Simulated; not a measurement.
Crystal: Cr3Fe.

```xyz
4
Lattice="-1.6931 1.6931 4.0361 1.6931 -1.6931 4.0361 1.6931 1.6931 -4.0361" Properties=species:S:1:pos:R:3 pbc="T T T"
Fe    0.0000    0.0000    0.0000
Cr    1.6931    0.0000    2.0180
Cr    0.0000    1.6931    2.0180
Cr    0.0000    0.0000    4.0361
```

The cell comes from a database or a generator and needn't be the stable form of this composition.

* Program: an electronic-structure code
* Task: single point
* Functional: PBE
* Potentials or basis: built-in PAW
* Cutoff: 420 eV (not typed: the program's choice for these potentials)
* k mesh: 11 × 11 × 11
* Occupations: fermi-dirac, width 0.05 eV
* Spin: collinear spin, ferromagnetic start
* Starting moments: [3.0, 3.0, 3.0, 3.0] μB

On this cell: pressure 0.3 GPa; largest force under 0.003 eV/Å; net moment 1.99 μB per cell; site moments Fe +1.49; Cr +0.10, +0.26 μB; band gap on the k mesh none (metal or under the smearing width).

The same run follows on a disturbed copy (atoms moved at random, drawn with an rms of 0.05 Å):

```
CELL_PARAMETERS angstrom
-1.69307 1.69307 4.03606
1.69307 -1.69307 4.03606
1.69307 1.69307 -4.03606
ATOMIC_POSITIONS crystal
Fe 0.99145 0.01220 0.01077
Cr 0.25651 0.75926 0.51212
Cr 0.75672 0.24262 0.50404
Cr 0.48173 0.49854 0.98605
```

Question: What changes?

Answer: The energy (extrapolated to zero smearing) moves by +8.6 meV/atom; pressure 0.6 GPa; largest force 0.471 eV/Å; net moment 1.94 μB per cell; site moments Fe +1.43; Cr +0.09, +0.10, +0.25 μB; band gap on the k mesh none (metal or under the smearing width).

Forces on the atoms (eV/Å):
```
Fe  -0.299 -0.071  0.295
Cr  -0.233 -0.032 -0.409
Cr   0.327 -0.234 -0.135
Cr   0.204  0.336  0.249
```

Stress tensor (GPa, compression positive):
```
 2.27  0.06 -0.12
 0.06  2.75 -0.03
-0.12 -0.03 -3.29
```

Timing: of two timed runs behind this (PBE single point; inputs of 4 atoms), the shorter needed 64 s of wall time and the longer 7.6 min, on 2 threads of Intel Xeon at 2.5 GHz (Skylake/Cascade Lake). Launch command: `dft run input.yaml --threads 2 --pin off --max-ram 5120MiB --backend cpu --events-out ev --progress --plain --runs-dir out`. The hosts were shared, so the times are rough. The program was a development build.
